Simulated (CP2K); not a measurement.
## CsO2: band structure with LDA

Crystal: CsO2.

```
CELL_PARAMETERS angstrom
4.85050 0.00000 0.00000
0.71825 4.79703 0.00000
-2.78438 -2.39852 3.16572
ATOMIC_POSITIONS crystal
Cs 0.00000 0.00000 0.00000
O 0.58110 0.58110 0.00000
O 0.41890 0.41890 0.00000
```

```json
{"Program": "CP2K 2026.2", "Task": "band structure", "Functional": "LDA", "Potentials or basis": "GTH_POTENTIALS Cs GTH-PADE-q9, O GTH-PADE-q6; TZVP-MOLOPT-PBE-GTH basis", "Density cutoff": "8163 eV", "k mesh": "8 × 8 × 8", "Occupations": "fermi-dirac, width 0.05 eV", "Spin": "no spin polarisation", "SCF solver": "diagonalisation with k points", "Quickstep method": "GPW", "EPS_DEFAULT": "1.0E-10", "EPS_SCF": "1.0E-6", "MAX_SCF": "100", "SCF_GUESS": "ATOMIC", "k points reduced by the point group": "yes", "Mesh centred on Gamma": "yes", "CHOLESKY": "OFF", "EPS_EIGVAL": "1.0E-7", "MIXING METHOD": "BROYDEN_MIXING", "MIXING ALPHA": "0.4", "NBUFFER": "8", "NGRIDS": "5", "Basis sets": "Cs TZVP-MOLOPT-PBE-GTH-q9, O TZVP-MOLOPT-PBE-GTH-q6", "Potentials": "Cs GTH-PADE-q9 of GTH_POTENTIALS, O GTH-PADE-q6 of GTH_POTENTIALS", "ADDED_MOS": "[12]", "Points a segment of the path (NPOINTS)": "8", "Bands added on the path": "4", "REL_CUTOFF (Ry)": "60 Ry", "MIXING BETA (1/bohr)": "1.5 1/bohr", "CUTOFF of the grids": "600 Ry"}
```

```json
{"Pressure": "4.7 GPa", "Largest force": "9.406 eV/Å", "Band gap on the k mesh": "none (metal or under the smearing width)", "Mulliken charges": "Cs +0.82; O -0.41 e"}
```

Forces on the atoms (eV/Å):
```
Cs   0.000  0.000  0.000
O    7.126  6.139  0.000
O   -7.126 -6.139  0.000
```

Stress tensor (GPa, compression positive):
```
10.37 11.57  0.00
11.57  6.91  0.00
 0.00  0.00 -3.06
```

Levels at the corners of the path, in eV from the Fermi level:
```csv
point,band 7,band 8,band 9,band 10,band 11,band 12,band 13,band 14
Γ,-7.80,-6.81,-6.81,-0.38,-0.38,2.61,4.09,5.73
X,-7.66,-6.59,-6.45,-0.88,0.07,4.63,5.19,6.39
Y,-7.58,-7.14,-6.52,-0.45,0.09,4.53,5.02,5.89
S,-7.54,-7.07,-7.06,-0.01,0.06,3.74,4.65,5.96
Γ,-7.80,-6.81,-6.81,-0.38,-0.38,2.61,4.09,5.73
Z,-7.58,-6.66,-6.66,0.12,0.12,2.80,4.32,5.48
S1,-7.54,-7.07,-7.06,-0.01,0.06,3.74,4.65,5.96
N,-7.44,-7.40,-6.84,-0.09,-0.02,3.18,5.16,6.27
P,-6.93,-6.52,-6.52,-0.37,-0.37,4.99,4.99,5.31
Y1,-7.58,-7.14,-6.52,-0.45,0.09,4.53,5.02,5.89
Z,-7.58,-6.66,-6.66,0.12,0.12,2.80,4.32,5.48
X,-7.66,-6.59,-6.45,-0.88,0.07,4.63,5.19,6.39
P,-6.93,-6.52,-6.52,-0.37,-0.37,4.99,4.99,5.31
```

Run time: 44 s on 1 thread of Arm Neoverse V1 (shared host), peak memory 0.44 GiB.

Caveat: Mulliken charges move with the basis; spin-orbit coupling is left out, which moves the levels of the heavy elements; the basis of atomic orbitals isn't converged, which shifts pressures, moduli and gaps; an odd number of electrons without spin polarisation forces a metal; a magnetic or distorted state may lie lower.
